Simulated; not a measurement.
# TiNbB2: what symmetry allows forces and stress to be

```yaml
crystal:
  lattice:
    - [3.31399, 0.00000, 0.00000]
    - [0.00000, 1.71294, 4.49927]
    - [0.00000, -1.71294, 4.49927]
  atoms:
    - { symbol: Ti, position: [0.00000, 0.16031, 0.16031] }
    - { symbol: Nb, position: [0.50000, 0.85976, 0.85976] }
    - { symbol: B, position: [0.50000, 0.54593, 0.54593] }
    - { symbol: B, position: [0.00000, 0.43400, 0.43400] }
```

Computed with DFT PBE, scalar-relativistic, plane waves, PAW.

Settings: cutoff 420 eV, Γ-centred mesh 14×14×14 on the computed 4-atom cell, Gaussian smearing of 0.10 eV; no spin polarisation.

This distorted cell has space group Amm2, with 4 operations.

Q: Without a calculation: in which directions can each atom feel a force?

A: A force must be left unchanged by every operation that keeps its atom in place, so it lies in the space that those operations leave fixed. Atoms that the group maps onto each other feel forces of one size.
```
atom site symmetry operations at the site equivalent to atom allowed force (Cartesian)
 Ti1            mm2                       4                   1   along (0.00, 0.00, 1.00)
 Nb2            mm2                       4                   2   along (0.00, 0.00, 1.00)
  B3            mm2                       4                   3   along (0.00, 0.00, 1.00)
  B4            mm2                       4                   4   along (0.00, 0.00, 1.00)
```

That leaves 4 independent force components of 12, tied by 1 condition that the forces sum to zero, so 3 remain. A relaxation in this cell that keeps the symmetry moves the atoms in these directions alone.

Q: And the stress tensor?

A: It must be invariant under the point group, which leaves 3 independent components: yz, xz, xy vanish.

Q: Do the computed values obey this?

A: Yes. Forces (eV/Å):
```
Ti1  0.000  0.000 -1.692
Nb2  0.000  0.000 -0.131
B3   0.000  0.000  0.981
B4   0.000  0.000  0.842
```

Stress (GPa, compression positive, xx yy zz yz xz xy): -30.80 -21.17 -18.61 0.00 0.00 0.00. The program imposes the same operations on density, forces and stress, so this confirms the analysis and is no independent test of the calculation.

The PBE single point behind this (4 atoms in its input) took 28 s on one thread (processor not recorded). The program was a development build.
